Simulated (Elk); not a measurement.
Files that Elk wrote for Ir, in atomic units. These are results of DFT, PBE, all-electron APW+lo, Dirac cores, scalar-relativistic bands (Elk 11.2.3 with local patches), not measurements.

```
CELL_PARAMETERS angstrom
2.75138 0.00000 0.00000
-1.37569 2.38276 0.00000
0.00000 0.00000 4.46229
ATOMIC_POSITIONS crystal
Ir 0.66667 0.33333 0.75000
Ir 0.33333 0.66667 0.25000
```

The cell is the one relaxed in the Materials Project (mp-2647032), not relaxed further here; entries there can be hypothetical.

Numerical set-up: a Γ-centred 14×14×8 k mesh, Fermi–Dirac smearing of 0.0544 eV, R·Kmax = 8 on the mean sphere radius, lmax = 10, no spin polarisation; no run of a second program bears this one out, and levels, gaps and moments can depend on Elk's basis and start.

EVALCORE.OUT

```
Species :    1 (Ir), atom :    1
 n =  1, l =  0, k =  1 :   -2793.053929    
 n =  2, l =  0, k =  1 :   -487.6475544    
 n =  2, l =  1, k =  1 :   -467.0383731    
 n =  2, l =  1, k =  2 :   -407.2156981    
 n =  3, l =  0, k =  1 :   -113.5042176    
 n =  3, l =  1, k =  1 :   -104.2855857    
 n =  3, l =  1, k =  2 :   -91.18562243    
 n =  3, l =  2, k =  2 :   -75.82188803    
 n =  3, l =  2, k =  3 :   -72.99143686    
 n =  4, l =  0, k =  1 :   -23.65027608    
 n =  4, l =  1, k =  1 :   -19.76219255    
 n =  4, l =  1, k =  2 :   -16.66384996    
 n =  4, l =  2, k =  2 :   -10.29807890    
 n =  4, l =  2, k =  3 :   -9.722969654    
 n =  5, l =  0, k =  1 :   -2.871059713    
Species :    1 (Ir), atom :    2
 n =  1, l =  0, k =  1 :   -2793.053929    
 n =  2, l =  0, k =  1 :   -487.6475544    
 n =  2, l =  1, k =  1 :   -467.0383731    
 n =  2, l =  1, k =  2 :   -407.2156981    
 n =  3, l =  0, k =  1 :   -113.5042176    
 n =  3, l =  1, k =  1 :   -104.2855857    
 n =  3, l =  1, k =  2 :   -91.18562243    
 n =  3, l =  2, k =  2 :   -75.82188803    
 n =  3, l =  2, k =  3 :   -72.99143686    
 n =  4, l =  0, k =  1 :   -23.65027608    
 n =  4, l =  1, k =  1 :   -19.76219255    
 n =  4, l =  1, k =  2 :   -16.66384996    
 n =  4, l =  2, k =  2 :   -10.29807890    
 n =  4, l =  2, k =  3 :   -9.722969654    
 n =  5, l =  0, k =  1 :   -2.871059713
```

EFG.OUT

```
(electric field gradient tensor is in Cartesian coordinates)
Species :    1 (Ir), atom :    1
 EFG tensor :
  0.3444268063E-01  0.2596294693E-12 -0.3336658633E-17
  0.2596294693E-12  0.3444268064E-01  0.7435733534E-16
 -0.3336658633E-17  0.7435733534E-16 -0.6888536127E-01
 trace :   0.5134781489E-15
 eigenvalues :
 -0.6888536127E-01  0.3444268063E-01  0.3444268064E-01
Species :    1 (Ir), atom :    2
 EFG tensor :
  0.3444268063E-01  0.2857100295E-12  0.3667664745E-18
  0.2857100295E-12  0.3444268064E-01  0.4753965680E-16
  0.3667664745E-18  0.4753965680E-16 -0.6888536127E-01
 trace :   0.1137978600E-14
 eigenvalues :
 -0.6888536127E-01  0.3444268063E-01  0.3444268064E-01
```

LINENGY.OUT

```
Species : 1 (Ir), atom : 1
 APW functions :
  l = 0, energy derivative = 0 :   0.1500000000    
  l = 1, energy derivative = 0 :   0.1500000000    
  l = 2, energy derivative = 0 :   0.1500000000    
  l = 3, energy derivative = 0 :   0.1500000000    
  l = 4, energy derivative = 0 :   0.1500000000    
  l = 5, energy derivative = 0 :   0.1500000000    
  l = 6, energy derivative = 0 :   0.1500000000    
  l = 7, energy derivative = 0 :   0.1500000000    
  l = 8, energy derivative = 0 :   0.1500000000    
  l = 9, energy derivative = 0 :   0.1500000000    
  l = 10, energy derivative = 0 :   0.1500000000    
 local-orbital functions :
  l.o. = 1, l = 0, energy derivative = 0 :   0.1500000000    
  l.o. = 1, l = 0, energy derivative = 1 :   0.1500000000    
  l.o. = 2, l = 1, energy derivative = 0 :   0.1500000000    
  l.o. = 2, l = 1, energy derivative = 1 :   0.1500000000    
  l.o. = 3, l = 2, energy derivative = 0 :   0.1500000000    
  l.o. = 3, l = 2, energy derivative = 1 :   0.1500000000    
  l.o. = 4, l = 3, energy derivative = 0 :   0.1500000000    
  l.o. = 4, l = 3, energy derivative = 1 :   0.1500000000    
  l.o. = 5, l = 3, energy derivative = 0 :   0.1500000000    
  l.o. = 5, l = 3, energy derivative = 0 :   -1.561227660    
  l.o. = 6, l = 1, energy derivative = 0 :   0.1500000000    
  l.o. = 6, l = 1, energy derivative = 0 :   -1.281829363    
  l.o. = 7, l = 2, energy derivative = 0 :   0.1500000000    
  l.o. = 7, l = 2, energy derivative = 0 :   0.5473145127    
  l.o. = 8, l = 3, energy derivative = 0 :   0.1500000000    
  l.o. = 8, l = 3, energy derivative = 1 :   0.1500000000    
  l.o. = 8, l = 3, energy derivative = 2 :   0.1500000000    
Species : 1 (Ir), atom : 2
 APW functions :
  l = 0, energy derivative = 0 :   0.1500000000    
  l = 1, energy derivative = 0 :   0.1500000000    
  l = 2, energy derivative = 0 :   0.1500000000    
  l = 3, energy derivative = 0 :   0.1500000000    
  l = 4, energy derivative = 0 :   0.1500000000    
  l = 5, energy derivative = 0 :   0.1500000000    
  l = 6, energy derivative = 0 :   0.1500000000    
  l = 7, energy derivative = 0 :   0.1500000000    
  l = 8, energy derivative = 0 :   0.1500000000    
  l = 9, energy derivative = 0 :   0.1500000000    
  l = 10, energy derivative = 0 :   0.1500000000    
 local-orbital functions :
  l.o. = 1, l = 0, energy derivative = 0 :   0.1500000000    
  l.o. = 1, l = 0, energy derivative = 1 :   0.1500000000    
  l.o. = 2, l = 1, energy derivative = 0 :   0.1500000000    
  l.o. = 2, l = 1, energy derivative = 1 :   0.1500000000    
  l.o. = 3, l = 2, energy derivative = 0 :   0.1500000000    
  l.o. = 3, l = 2, energy derivative = 1 :   0.1500000000    
  l.o. = 4, l = 3, energy derivative = 0 :   0.1500000000    
  l.o. = 4, l = 3, energy derivative = 1 :   0.1500000000    
  l.o. = 5, l = 3, energy derivative = 0 :   0.1500000000    
  l.o. = 5, l = 3, energy derivative = 0 :   -1.561227660    
  l.o. = 6, l = 1, energy derivative = 0 :   0.1500000000    
  l.o. = 6, l = 1, energy derivative = 0 :   -1.281829363    
  l.o. = 7, l = 2, energy derivative = 0 :   0.1500000000    
  l.o. = 7, l = 2, energy derivative = 0 :   0.5473145127    
  l.o. = 8, l = 3, energy derivative = 0 :   0.1500000000    
  l.o. = 8, l = 3, energy derivative = 1 :   0.1500000000    
  l.o. = 8, l = 3, energy derivative = 2 :   0.1500000000
```

(1) Convert the first atom's largest eigenvalue in EFG.OUT to Vzz in SI units.

(2) The reference level, the Fermi level, lies at 0.54187 Ha. How far below it, in eV, is the 3s level of the first atom?

## Answers

(1) Elk prints second derivatives of an electron's potential energy, so Vzz = −(-0.0689) × 9.7174×10²¹ V/m² = 0.67×10²¹ V/m².

(2) 3103.4 eV.

The Elk run behind this (2 atoms in its input) took 2.8 min of wall time on one thread (processor not recorded).
